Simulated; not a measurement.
# InP (P6_3mc): notebook, part 2 of 2

The steps go on from the part before.

## Step 4: Relaxation of cell and atoms, BLYP+D3(BJ)

input.yaml

```yaml
crystal:
  lattice:
    - [4.1681106533, 0.0, 0.0]
    - [-2.0840553266, 3.6096897115, 0.0]
    - [0.0, 0.0, 6.83999007]
  atoms:
    - { symbol: In, position: [0.3333333333, 0.6666666667, 0.00019625] }
    - { symbol: In, position: [0.6666666667, 0.3333333333, 0.50019625] }
    - { symbol: P, position: [0.3333333333, 0.6666666667, 0.37480475] }
    - { symbol: P, position: [0.6666666667, 0.3333333333, 0.87480475] }
hamiltonian:
  xc: blyp
  pseudopotentials: { kind: paw }
  dispersion: d3bj
kpoints:
  mp_grid: { grid: [7, 7, 4] }
scf:
  occupations: { method: fermi_dirac, width: 0.05 }
output:
  forces: true
  stress: true
  write_density: true
  write_potential: true
  elf: true
  volumetric_format: npy
relax:
  f_tol: 0.01
  max_steps: 40
  cell: { stress_tol: 0.05 }
```

Launch:

```sh
dft run input.yaml --threads 2 --pin off --max-ram 5632MiB --backend cpu --events-out ev --progress --plain --runs-dir out
```

Wall time 23 s (2 threads of AMD EPYC (Zen 3), shared host); peak memory 0.4 GiB.

Results (log left out):

```yaml
Free_energy: -12750.8695 eV
Relaxed_volume: 25.80 Å³/atom
Relaxed_cell: a = 4.167 Å, b = 4.167 Å, c = 6.864 Å, α = 90.00°, β = 90.00°, γ = 120.00°
Space_group_after_relaxing_to_0.05_Å: P6_3mc (No. 186)
Energy_gained_by_relaxing: 0.1 meV/atom
Ionic_steps: 4
Pressure_after_relaxing: 0.0 GPa
Band_gap_on_the_k_mesh: 0.50 eV, direct
```

The path:
| step | energy change (eV) | largest force (eV/Å) | volume (Å³) |
| --- | --- | --- | --- |
| 1 | 0.0000 | 0.0201 | 102.91 |
| 2 | -0.0004 | 0.0066 | 103.27 |
| 3 | -0.0005 | 0.0003 | 103.21 |
| 4 | -0.0005 | 0.0003 | 103.21 |

Final structure:
```cif
data_structure
_symmetry_space_group_name_H-M 'P 1'
_symmetry_Int_Tables_number 1
_cell_length_a 4.1668
_cell_length_b 4.1668
_cell_length_c 6.8639
_cell_angle_alpha 90.000
_cell_angle_beta 90.000
_cell_angle_gamma 120.000
_cell_volume 103.21
loop_
_atom_site_label
_atom_site_type_symbol
_atom_site_fract_x
_atom_site_fract_y
_atom_site_fract_z
_atom_site_occupancy
In1 In 0.33333 0.66667 0.00070 1
In2 In 0.66667 0.33333 0.50070 1
P1 P 0.33333 0.66667 0.37430 1
P2 P 0.66667 0.33333 0.87430 1
```

Levels at points of the mesh, in eV from the valence-band top:
| k point | band 14 | band 15 | band 16 | band 17 | band 18 | band 19 | band 20 | band 21 | band 22 |
| --- | --- | --- | --- | --- | --- | --- | --- | --- | --- |
| (0.00, 0.00, 0.00) | -0.98 | -0.98 | -0.13 | 0.00 | 0.00 | 0.50 | 1.20 | 3.97 | 3.97 |
| (0.00, 0.00, -0.50) | -3.50 | -0.54 | -0.54 | -0.54 | -0.54 | 1.73 | 1.73 | 4.57 | 4.57 |

Caveat: odd divisions of the mesh miss points on the zone boundary, where band edges often lie, so the gap on the mesh can be too wide; the plane-wave basis is chosen anew once the cell has moved, so the energies of steps on either side of that aren't comparable; spin-orbit coupling is left out, which moves the levels of the heavy elements; the PAW data sets come from PBE, with cores solved anew for the run's functional, which leaves a small shift of forces and pressure.

## Step 5: Relaxation of cell and atoms, BLYP+D4

Edit input.yaml of step 4 so:

```diff
@@ -13,3 +13,3 @@
   pseudopotentials: { kind: paw }
-  dispersion: d3bj
+  dispersion: d4
 kpoints:
```

Launch:

```sh
dft run input.yaml --threads 2 --pin off --max-ram 5632MiB --backend cpu --events-out ev --progress --plain --runs-dir out
```

It took 23 s on 2 threads of AMD EPYC (Zen 3), shared host; peak memory 0.4 GiB.

It converged, with:

```
Free energy                            : -12750.5301 eV
Relaxed volume                         : 26.07 Å³/atom
Relaxed cell                           : a = 4.182 Å, b = 4.182 Å, c = 6.885 Å, α = 90.00°, β = 90.00°, γ = 120.00°
Space group after relaxing (to 0.05 Å) : P6_3mc (No. 186)
Energy gained by relaxing              : 0.9 meV/atom
Ionic steps                            : 4
Pressure after relaxing                : 0.0 GPa
Band gap on the k mesh                 : 0.44 eV, direct
```

The path:
| step | energy change (eV) | largest force (eV/Å) | volume (Å³) |
| --- | --- | --- | --- |
| 1 | 0.0000 | 0.0187 | 102.91 |
| 2 | -0.0032 | 0.0083 | 104.53 |
| 3 | -0.0035 | 0.0005 | 104.29 |
| 4 | -0.0037 | 0.0005 | 104.29 |

Final structure:
```cif
data_structure
_symmetry_space_group_name_H-M 'P 1'
_symmetry_Int_Tables_number 1
_cell_length_a 4.1822
_cell_length_b 4.1822
_cell_length_c 6.8851
_cell_angle_alpha 90.000
_cell_angle_beta 90.000
_cell_angle_gamma 120.000
_cell_volume 104.29
loop_
_atom_site_label
_atom_site_type_symbol
_atom_site_fract_x
_atom_site_fract_y
_atom_site_fract_z
_atom_site_occupancy
In1 In 0.33333 0.66667 0.00061 1
In2 In 0.66667 0.33333 0.50061 1
P1 P 0.33333 0.66667 0.37440 1
P2 P 0.66667 0.33333 0.87440 1
```

Levels at points of the mesh, in eV from the valence-band top:
```
            k point  band 14  band 15  band 16  band 17  band 18  band 19  band 20  band 21  band 22
 (0.00, 0.00, 0.00)    -0.97    -0.97    -0.13     0.00     0.00     0.44     1.17     3.96     3.96
(0.00, 0.00, -0.50)    -3.48    -0.53    -0.53    -0.53    -0.53     1.69     1.69     4.57     4.57
```

Caveat: odd divisions of the mesh miss points on the zone boundary, where band edges often lie, so the gap on the mesh can be too wide; the plane-wave basis is chosen anew once the cell has moved, so the energies of steps on either side of that aren't comparable; spin-orbit coupling is left out, which moves the levels of the heavy elements; the PAW data sets come from PBE, with cores solved anew for the run's functional, which leaves a small shift of forces and pressure. As with any semilocal functional, this BLYP gap is likely too small.

## Step 6: Single point, PBE

Edit input.yaml of step 5 so:

```diff
@@ -11,5 +11,4 @@
 hamiltonian:
-  xc: blyp
+  xc: pbe
   pseudopotentials: { kind: paw }
-  dispersion: d4
 kpoints:
@@ -17,3 +16,3 @@
 scf:
-  occupations: { method: fermi_dirac, width: 0.05 }
+  occupations: { method: gaussian, width: 0.029 }
 output:
@@ -21,2 +20,3 @@
   stress: true
+  eigenvalues: true
   write_density: true
@@ -25,5 +25 @@
   volumetric_format: npy
-relax:
-  f_tol: 0.01
-  max_steps: 40
-  cell: { stress_tol: 0.05 }
```

Potentials or basis: built-in PAW.

Launch:

```sh
dft run input.yaml --threads 2 --pin off --max-ram 5632MiB --backend cpu --events-out ev --progress --plain --runs-dir out
```

Output:

```text
Warning: RAYON_NUM_THREADS=2 ignored (pool sized by the plan → 2); use --threads N
Engine: dft, x86_64-unknown-linux-gnu
Pseudopotentials: kind: paw
Pseudopotential: In, paw, valence charge 13, recommended cutoff 420 eV (normal), In.paw
Pseudopotential: P, paw, valence charge 5, recommended cutoff 420 eV (normal), P.paw
Functional definition: PBE
  parameter kappa = 0.804
  parameter beta = 0.06672455060314922
  exchange = pbe_x(kappa = kappa, mu = beta*pi^2/3)
  correlation = pbe_c(beta = beta)
Crystal: 4 atoms, lattice volume = 102.912 Å³
Basis set: ecut = 420 eV, 1985 PW (Γ), exchange–correlation on 60×60×96 points (8 copies of the dense FFT grid, shifted against one another)
Bands: 22, of which v1, the nominal top of the filled ones, is band 18 counted from 1 (17 counted from 0)
Symmetry: 12 space group operations
Space group: P63mc (ITA 186), of the structure as read, at distance tolerance 4.7e-5 Å
k-points: 24 of 196 (time reversal used)
Non-local potential: In, projectors of the file, l = 0: 2, l = 1: 2, l = 2: 2, l = 3: 2
Non-local potential: P, projectors of the file, l = 0: 2, l = 1: 2, l = 2: 2
PAW form: soft (Blöchl's): semilocal exchange-correlation on the pseudo side does not see the compensation charge
PAW one-centre angular grid: In, 590 points (default); XC on 64 Gauss nodes
PAW one-centre angular grid: P, 110 points (default); XC on 64 Gauss nodes
Initial density: superposition of atomic densities (neutral atoms: chi_scale 0, normalization atom), corrected by the library's trained network
Initial wavefunctions: pseudopotential atomic-orbital guess
Functional: x = pbe(κ = 0.804, μ = 0.2195149727645171), c = pbe(β = 0.06672455060314922)
[... 13 lines left out ...]
E sigma→0 (E₀):  -12707.974884 eV
Fermi energy:    7.092655 eV
--- Per-component energies (eV) ---
  E_band       = -112.302033
  E_kinetic    = 626.228967
  E_local      = -2828.017398  (includes V_loc(G=0)·N_el)
  E_nonlocal   = 802.851958
  E_hartree    = 1115.288793
  E_xc         = -552.757637
  E_vxc        = -319.155204  (∫ρ·V_xc dr)
  E_paw        = -9450.478669  (= ΣΔE_a)
  E_vpaw       = -624.792303  (= ΣTr[D̂ρ^β])
  E_aug_tail   = 0.000058  (compensation charges beyond the density's cutoff)
  E_ewald      = -2421.090957
  E_smearing   = -0.000000  (= −TS)
  E_closure    = -0.000000  (closes the sum)
  Σ components = -12707.974884   (vs F -12707.974884, Δ=0.00e0)
--- Forces (eV/Å), atoms counted from 1 ---
  atom   1  In    -0.00000000    -0.00000000     0.00087564
  atom   2  In     0.00000000     0.00000000     0.00087564
  atom   3  P      0.00000000    -0.00000000    -0.00087289
  atom   4  P     -0.00000000     0.00000000    -0.00087289
  max |Σ_I F_I| component: 5.49e-6 eV/Å
--- Stress (GPa, compression-positive) ---
        1.742746      -0.000000       0.000000
       -0.000000       1.742746      -0.000000
        0.000000       0.000000       1.739453
  P = ⅓ Tr σ = 1.7416 GPa (17.416 kbar)
--- Band table (eV; the first three rows and the last of 24) ---
  k-point 0: bands = ["-7.5362", "-7.4251", "-7.4188", "-7.4188", "-7.3978", "-7.3978", "-7.2993", "-7.2993", "-7.2676", "-7.2676", "-4.6559", "-2.9956", "1.1011", "5.7614", "5.7614", "6.6606", "6.7638", "6.7638", "7.4207", "7.9624", "10.7190", "10.7190"]
  k-point 1: bands = ["-7.5203", "-7.4418", "-7.4165", "-7.4165", "-7.4016", "-7.4016", "-7.2939", "-7.2939", "-7.2716", "-7.2716", "-4.4847", "-3.3603", "1.7737", "5.1384", "5.8858", "5.8858", "6.5883", "6.5883", "8.1219", "8.5101", "10.8747", "10.8747"]
  k-point 2: bands = ["-7.4814", "-7.4814", "-7.4097", "-7.4097", "-7.4097", "-7.4097", "-7.2821", "-7.2821", "-7.2821", "-7.2821", "-4.0041", "-4.0041", "3.3049", "3.3049", "6.2126", "6.2126", "6.2126", "6.2126", "8.5295", "8.5295", "11.3081", "11.3081"]
  k-point 23: bands = ["-7.5568", "-7.5568", "-7.3691", "-7.3691", "-7.3624", "-7.3624", "-7.2928", "-7.2928", "-7.2792", "-7.2792", "-2.5689", "-2.5689", "1.2340", "1.2340", "3.7638", "3.7638", "5.2921", "5.2921", "9.3012", "9.3012", "11.4534", "11.4534"]
```

rho_z.tsv:

```text
# z_ang	rho[e/angstrom^3]
# format = dft-planar-average/11
# lattice	4.168110653	-0.000000000	0.000000000
# lattice	-2.084055327	3.609689712	0.000000000
# lattice	0.000000000	0.000000000	6.839990070
# sites	4
# site	49	0.000000000	2.406459808	0.001342348
# site	49	2.084055327	1.203229904	3.421337383
# site	15	0.000000000	2.406459808	2.563660768
# site	15	2.084055327	1.203229904	5.983655803
0.000000	8.825574e-1
0.142500	8.001769e-1
0.285000	6.412937e-1
0.427499	4.591586e-1
0.569999	3.008973e-1
0.712499	1.904817e-1
[... 40 lines left out ...]
6.554990	7.540908e-1
6.697490	8.610927e-1
```

Run time: 7.5 s. Hardware: 2 threads of AMD EPYC (Zen 3), shared host; peak memory 0.38 GiB.

Results:

```yaml
Free_energy: -12707.9749 eV
Pressure: 1.7 GPa
Band_gap_on_the_k_mesh: 0.66 eV, direct
```

Levels at points of the mesh, in eV from the valence-band top:
| k point | band 16 | band 17 | band 18 | band 19 | band 20 | band 21 |
| --- | --- | --- | --- | --- | --- | --- |
| (0.00, 0.00, 0.00) | -0.10 | 0.00 | 0.00 | 0.66 | 1.20 | 3.96 |
| (0.00, 0.00, -0.50) | -0.55 | -0.55 | -0.55 | 1.77 | 1.77 | 4.54 |

Caveat: odd divisions of the mesh miss points on the zone boundary, where band edges often lie, so the gap on the mesh can be too wide; spin-orbit coupling is left out, which moves the levels of the heavy elements. As with any semilocal functional, this PBE gap is likely too small.

## Step 7: The runs side by side

| task | level | cell | smearing | gap on the mesh (eV) | pressure (GPa) | relaxed volume (Å³/atom) |
| --- | --- | --- | --- | --- | --- | --- |
| relaxation of cell and atoms | PBEsol+D3(BJ) | relaxed | fermi-dirac 0.05 eV | 0.79 | 0.0 | 24.67 |
| relaxation of cell and atoms | PBEsol+D4 | relaxed | fermi-dirac 0.05 eV | 0.73 | 0.0 | 24.94 |
| relaxation of cell and atoms | BLYP+D3(BJ) | relaxed | fermi-dirac 0.05 eV | 0.50 | 0.0 | 25.80 |
| relaxation of cell and atoms | BLYP+D4 | relaxed | fermi-dirac 0.05 eV | 0.44 | 0.0 | 26.07 |
| single point | PBE | as given | gaussian 0.029 eV | 0.66 | 1.7 | - |

Alike in all rows: potentials or basis built-in PAW; no spin polarisation; k mesh 7 × 7 × 4; cutoff (eV) 420.

Caveats: odd divisions of the mesh miss points on the zone boundary, where band edges often lie, so the gap on the mesh can be too wide; spin-orbit coupling is left out, which moves the levels of the heavy elements; the plane-wave basis is chosen anew once the cell has moved, so the energies of steps on either side of that aren't comparable (some runs); the PAW data sets come from PBE, with cores solved anew for the run's functional, which leaves a small shift of forces and pressure (some runs).

Absolute energies hang on the potentials; compare differences alone.
